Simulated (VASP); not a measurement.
# ZnO (zincite) (P6_3mc) in VASP: a series of runs, part 2 of 3

VASP 6.6.1. The steps go on from the part before.

### 3 Relaxation of cell and atoms, r2SCAN+D3(BJ)

File INCAR:

```
SYSTEM = ZnO
PREC     = Accurate       ! precision mode
ENCUT    = 600            ! plane-wave cutoff, eV
EDIFF    = 1E-6           ! SCF threshold, eV
ISMEAR   = 0              ! smearing method
SIGMA    = 0.05           ! smearing width, eV
LREAL    = .FALSE.        ! projectors in reciprocal space
LASPH    = .TRUE.         ! aspherical terms in the spheres
NELM     = 60             ! most SCF steps
ALGO     = Normal         ! electronic algorithm
ISIF     = 3              ! what is computed and relaxed
LWAVE    = .FALSE.        ! write WAVECAR
LCHARG   = .FALSE.        ! write CHGCAR
METAGGA  = R2SCAN         ! meta-GGA
LMIXTAU  = .TRUE.       
IVDW     = 12             ! dispersion correction
VDW_S6   = 1.0          
VDW_S8   = 0.78981345   
VDW_A1   = 0.49484001   
VDW_A2   = 5.73083694   
IBRION   = 2              ! ionic algorithm
NSW      = 40             ! ionic steps
EDIFFG   = -0.005         ! ionic threshold
```

File KPOINTS:

```
regular mesh
0
G
  9 9 5
  0 0 0
```

File POSCAR:

```
ZnO
1.0
    3.2493080000      0.0000000000      0.0000000000
   -1.6246540000      2.8139832727      0.0000000000
    0.0000000000      0.0000000000      5.2057090000
Zn O
2 2
Direct
    0.6666666667      0.3333333333      0.0000000000
    0.3333333333      0.6666666667      0.5000000000
    0.3333333333      0.6666666667      0.8790100000
    0.6666666667      0.3333333333      0.3790100000
```

Potentials or basis: VASP PAW PBE potentials, release 64 (Zn, O).

Run with:

```sh
$ cat potpaw_PBE.64/Zn/POTCAR potpaw_PBE.64/O/POTCAR > POTCAR
$ mpirun -np 1 vasp_std > vasp.out
```

OUTCAR:

```text
SYSTEM = ZnO
   PREC = Accurate
   ENCUT = 600
   EDIFF = 1E-6
   ISMEAR = 0
   LREAL = .FALSE.
   LASPH = .TRUE.
   NELM = 60
   ISIF = 3
   METAGGA = R2SCAN
   IVDW = 12
   IBRION = 2
   NSW = 40
   EDIFFG = -0.005
 IVDW          = 12

 ion  position               nearest neighbor table
   1  0.667  0.333  0.000-   4 1.97   3 1.98   3 1.98   3 1.98
   2  0.333  0.667  0.500-   3 1.97   4 1.98   4 1.98   4 1.98
   3  0.333  0.667  0.879-   2 1.97   1 1.98   1 1.98   1 1.98
   4  0.667  0.333  0.379-   1 1.97   2 1.98   2 1.98   2 1.98

  LATTYP: Found a hexagonal cell.
 ALAT       =     3.2493080000
 C/A-ratio  =     1.6020977390

  Lattice vectors:

 A1 = (   3.2493080000,   0.0000000000,   0.0000000000)
 A2 = (  -1.6246540000,   2.8139832727,   0.0000000000)
 A3 = (   0.0000000000,   0.0000000000,   5.2057090000)

Analysis of symmetry for initial positions (statically):
=====================================================================
 Subroutine PRICEL returns:
 Original cell was already a primitive cell.

 Routine SETGRP: Setting up the symmetry group for a
 hexagonal supercell.

 Subroutine GETGRP returns: Found 12 space group operations
 (whereof  6 operations were pure point group operations)
 out of a pool of 24 trial point group operations.

The static configuration has the point symmetry C_3v.
[... 167 lines left out ...]
  ---------------------------------------------------
  free energy    TOTEN  =       -36.32291403 eV

  energy without entropy =      -36.32291403  energy(sigma->0) =      -36.32291403

------------------------ aborting loop because EDIFF is reached ----------------------------------------

 Edisp (eV)   -0.42307

 E8    (eV) :    -0.1214
[... 111 lines left out ...]
  FREE ENERGIE OF THE ION-ELECTRON SYSTEM (eV)
  ---------------------------------------------------
  free  energy   TOTEN  =       -36.7510802614 eV

  energy  without entropy=      -36.7510802614  energy(sigma->0) =      -36.75108026

[... ionic steps 4 to 7 ...]

--------------------------------------- Ionic step        8  -------------------------------------------

 number of electron      36.0000004 magnetization

------------------------ aborting loop because EDIFF is reached ----------------------------------------
[... 79 lines left out ...]
--------------------------------------- Ionic step       10  -------------------------------------------

 number of electron      36.0000004 magnetization

 Free energy of the ion-electron system (eV)
  ---------------------------------------------------
  ext. energy  EPLUGINS =         0.00000000
  ---------------------------------------------------
  free energy    TOTEN  =       -36.32246386 eV

  energy without entropy =      -36.32246386  energy(sigma->0) =      -36.32246386

 E-fermi :   1.2753     XC(G=0): -11.7360

 val. band max:        0.9647726563   @ k =   0.0000   0.0000   0.0000
 cond. band min:       2.2088065265   @ k =   0.0000   0.0000   0.0000
 fundamental gap:      1.2440338702
 Fermi energy:         1.2753338345

 k-point     1 :       0.0000    0.0000    0.0000
  band No.  band energies     occupation
      1     -18.2238      2.00000
      2     -17.5194      2.00000
      3      -4.9194      2.00000
      4      -4.9193      2.00000
      5      -4.8629      2.00000
      6      -4.8291      2.00000
[... 589 lines left out ...]
     21       9.5033      0.00000
     22       9.6317      0.00000

 [... further k-points ...]

------------------------ aborting loop because EDIFF is reached ----------------------------------------

 Edisp (eV)   -0.42862

 E8    (eV) :    -0.1230
[... 27 lines left out ...]
  FREE ENERGIE OF THE ION-ELECTRON SYSTEM (eV)
  ---------------------------------------------------
  free  energy   TOTEN  =       -36.7510880972 eV

  energy  without entropy=      -36.7510880972  energy(sigma->0) =      -36.75108810

 reached required accuracy - stopping structural energy minimisation
```

OSZICAR:

```text
N       E                     dE             d eps       ncg     rms          rms(c)
DAV:   1     0.295742579762E+03    0.29574E+03   -0.21183E+04  1584   0.271E+03
[... 104 lines left out ...]
       N       E                     dE             d eps       ncg     rms          rms(c)
DAV:   1    -0.363224788223E+02   -0.26157E-04   -0.28978E-03  1584   0.445E-01    0.322E-02
DAV:   2    -0.363224693809E+02    0.94414E-05   -0.55818E-05  1876   0.110E-01    0.194E-02
DAV:   3    -0.363224643725E+02    0.50084E-05   -0.75144E-06  1806   0.446E-02    0.315E-03
DAV:   4    -0.363224625665E+02    0.18060E-05   -0.28152E-06  1454   0.176E-02    0.121E-03
DAV:   5    -0.363224641947E+02   -0.16282E-05   -0.66279E-07  1008   0.917E-03    0.833E-04
DAV:   6    -0.363224638604E+02    0.33432E-06   -0.67789E-08   792   0.322E-03
  10 F= -.36751088E+02 E0= -.36751088E+02  d E =-.132215E-04
```

Run time: 17 min. Hardware: 1 thread of Intel Xeon Platinum 8375C at 2.90GHz (Ice Lake), shared host; peak memory 0.22 GiB.

What came out:

```
Free energy                            : -36.7511 eV
Relaxed volume                         : 11.75 Å³/atom
Relaxed cell                           : a = 3.230 Å, b = 3.230 Å, c = 5.201 Å, α = 90.00°, β = 90.00°, γ = 120.00°
Space group after relaxing (to 0.05 Å) : P6_3mc (No. 186)
Energy gained by relaxing              : 1.3 meV/atom
Ionic steps                            : 10
Pressure after relaxing                : 0.0 GPa
Largest force after relaxing           : 0.005 eV/Å
Band gap on the k mesh                 : 1.24 eV, direct
Dispersion energy per atom             : -0.107 eV
```

Forces in eV/Å, atoms in the order of the input:
```
Zn   0.000  0.000  0.005
Zn   0.000  0.000  0.005
O    0.000  0.000 -0.005
O    0.000  0.000 -0.005
```

The path:
| step | energy change (eV) | largest force (eV/Å) | pressure (GPa) | volume (Å³) |
| --- | --- | --- | --- | --- |
| 1 | 0.0000 | 0.0660 | -1.89 | 47.60 |
| 2 | -0.0040 | 0.0278 | 1.17 | 46.64 |
| 3 | -0.0051 | 0.0023 | 0.21 | 46.93 |
| 4 | -0.0051 | 0.0069 | 0.07 | 46.97 |
| 5 | -0.0051 | 0.0076 | -0.02 | 47.00 |
| 6 | -0.0051 | 0.0003 | 0.04 | 46.98 |
| 7 | -0.0051 | 0.0046 | 0.05 | 46.99 |
| 8 | -0.0051 | 0.0058 | 0.00 | 46.99 |
| 9 | -0.0051 | 0.0051 | 0.00 | 46.99 |
| 10 | -0.0051 | 0.0047 | -0.01 | 46.99 |

Final structure:
```cif
data_structure
_symmetry_space_group_name_H-M 'P 1'
_symmetry_Int_Tables_number 1
_cell_length_a 3.2301
_cell_length_b 3.2301
_cell_length_c 5.2008
_cell_angle_alpha 90.000
_cell_angle_beta 90.000
_cell_angle_gamma 120.000
_cell_volume 46.99
loop_
_atom_site_label
_atom_site_type_symbol
_atom_site_fract_x
_atom_site_fract_y
_atom_site_fract_z
_atom_site_occupancy
Zn1 Zn 0.66667 0.33333 0.99965 1
Zn2 Zn 0.33333 0.66667 0.49965 1
O1 O 0.33333 0.66667 0.87936 1
O2 O 0.66667 0.33333 0.37936 1
```

Caveat: the PAW data sets were made with another functional, which shifts forces and pressure a little. r2SCAN opens gaps a little over a GGA but as a rule still falls short of measured ones.

### 4 Relaxation of the atoms, r2SCAN (atoms moved at random, drawn with an rms of 0.02 Å)

File INCAR:

```
SYSTEM = ZnO
PREC     = Accurate       ! precision mode
ENCUT    = 520            ! plane-wave cutoff, eV
EDIFF    = 1E-7           ! SCF threshold, eV
ISMEAR   = 0              ! smearing method
SIGMA    = 0.05           ! smearing width, eV
LREAL    = .FALSE.        ! projectors in reciprocal space
LASPH    = .TRUE.         ! aspherical terms in the spheres
NELM     = 80             ! most SCF steps
ALGO     = Normal         ! electronic algorithm
ISIF     = 2              ! what is computed and relaxed
LWAVE    = .FALSE.        ! write WAVECAR
LCHARG   = .FALSE.        ! write CHGCAR
METAGGA  = R2SCAN         ! meta-GGA
LMIXTAU  = .TRUE.       
IBRION   = 2              ! ionic algorithm
NSW      = 40             ! ionic steps
EDIFFG   = -0.01          ! ionic threshold
```

KPOINTS is that of step 3.

File POSCAR:

```
ZnO
1.0
    3.2493080000      0.0000000000      0.0000000000
   -1.6246540000      2.8139832727      0.0000000000
    0.0000000000      0.0000000000      5.2057090000
Zn O
2 2
Direct
    0.6717740000      0.3319900000      0.0004500000
    0.3290700000      0.6615100000      0.5000180000
    0.3270820000      0.6637780000      0.8802260000
    0.6646730000      0.3317940000      0.3799280000
```

Run with:

```sh
$ cat potpaw_PBE.64/Zn/POTCAR potpaw_PBE.64/O/POTCAR > POTCAR
$ mpirun -np 1 vasp_std > vasp.out
```

Wall time 47 min (1 thread of Intel Xeon Platinum 8375C at 2.90GHz (Ice Lake), shared host); peak memory 0.31 GiB.

Results (log left out):

```yaml
Free_energy: -36.3178 eV
Energy_gained_by_relaxing: 1.3 meV/atom
Ionic_steps: 7
Pressure_after_relaxing: -0.1 GPa
Largest_force_after_relaxing: 0.006 eV/Å
Band_gap_on_the_k_mesh: 1.23 eV, direct
```

Forces on the atoms (eV/Å):
```
Zn  -0.003 -0.001  0.001
Zn   0.006 -0.001  0.001
O   -0.006  0.002 -0.001
O    0.004  0.000  0.000
```

Stress tensor (GPa, compression positive):
```
-0.29  0.01  0.00
 0.01 -0.34  0.04
 0.00  0.04  0.27
```

The path:
```csv
step,energy change (eV),largest force (eV/Å),pressure (GPa)
1,0.0000,0.2760,-0.04
2,-0.0049,0.0712,-0.12
3,-0.0052,0.0376,-0.12
4,-0.0052,0.0390,-0.12
5,-0.0053,0.0141,-0.12
6,-0.0053,0.0133,-0.12
7,-0.0053,0.0065,-0.12
```

Final structure:
```
Zn O
1.0
     3.24931    0.00000    0.00000
    -1.62465    2.81398    0.00000
     0.00000    0.00000    5.20571
Zn O
2 2
Direct
  0.66602 0.33127 0.99945
  0.33022 0.66312 0.49948
  0.33261 0.66455 0.88085
  0.66376 0.33012 0.38084
```

Levels at points of the mesh, in eV from the valence-band top:
| k point | band 16 | band 17 | band 18 | band 19 | band 20 | band 21 |
| --- | --- | --- | --- | --- | --- | --- |
| (0.00, 0.00, 0.00) | -0.09 | 0.00 | 0.00 | 1.23 | 5.82 | 8.85 |

Caveat: the PAW data sets were made with another functional, which shifts forces and pressure a little.

### 5 Single point, r2SCAN

File INCAR:

```
SYSTEM = ZnO
PREC     = Accurate       ! precision mode
ENCUT    = 520            ! plane-wave cutoff, eV
EDIFF    = 1E-6           ! SCF threshold, eV
ISMEAR   = -1             ! smearing method
SIGMA    = 0.05           ! smearing width, eV
LREAL    = .False.        ! projectors in reciprocal space
LASPH    = .True.         ! aspherical terms in the spheres
NELM     = 60             ! most SCF steps
ALGO     = Normal         ! electronic algorithm
ISIF     = 2              ! what is computed and relaxed
LWAVE    = .False.        ! write WAVECAR
LCHARG   = .False.        ! write CHGCAR
METAGGA  = R2SCAN         ! meta-GGA
LMIXTAU  = .True.
```

File KPOINTS:

```
Automatic mesh
0
Gamma
  9 9 5
  0 0 0
```

File POSCAR:

```
ZnO
1.0
    3.2493080000      0.0000000000      0.0000000000
   -1.6246540000      2.8139832727      0.0000000000
    0.0000000000      0.0000000000      5.2057090000
Zn O
2 2
Direct
    0.6666666667      0.3333333333      0.0000000000
    0.3333333333      0.6666666667      0.5000000000
    0.3333333333      0.6666666667      0.8790100000
    0.6666666667      0.3333333333      0.3790100000
```

Run with:

```sh
$ cat potpaw_PBE.64/Zn/POTCAR potpaw_PBE.64/O/POTCAR > POTCAR
$ mpirun -np 1 vasp_std > vasp.out
```

Run time: 3.5 min. Hardware: 1 thread of Intel Xeon Platinum 8375C at 2.90GHz (Ice Lake), shared host; peak memory 0.18 GiB.

The run converged. Its results:

```yaml
Free_energy: -36.3170 eV
Pressure: -0.2 GPa
Largest_force: 0.086 eV/Å
Band_gap_on_the_k_mesh: 1.23 eV, direct
```

Forces on the atoms (eV/Å):
```
Zn   0.000  0.000 -0.086
Zn   0.000  0.000 -0.086
O    0.000  0.000  0.086
O    0.000  0.000  0.086
```

Stress tensor (GPa, compression positive):
```
-0.77  0.00  0.00
 0.00 -0.77  0.00
 0.00  0.00  0.98
```

Levels at points of the mesh, in eV from the valence-band top:
```tsv
k point	band 14	band 15	band 16	band 17	band 18	band 19	band 20	band 21	band 22
(0.00, 0.00, 0.00)	-0.83	-0.83	-0.07	0.00	0.00	1.23	5.84	8.86	13.65
```

Caveat: the PAW data sets were made with another functional, which shifts forces and pressure a little.

[end of part 2 of 3]
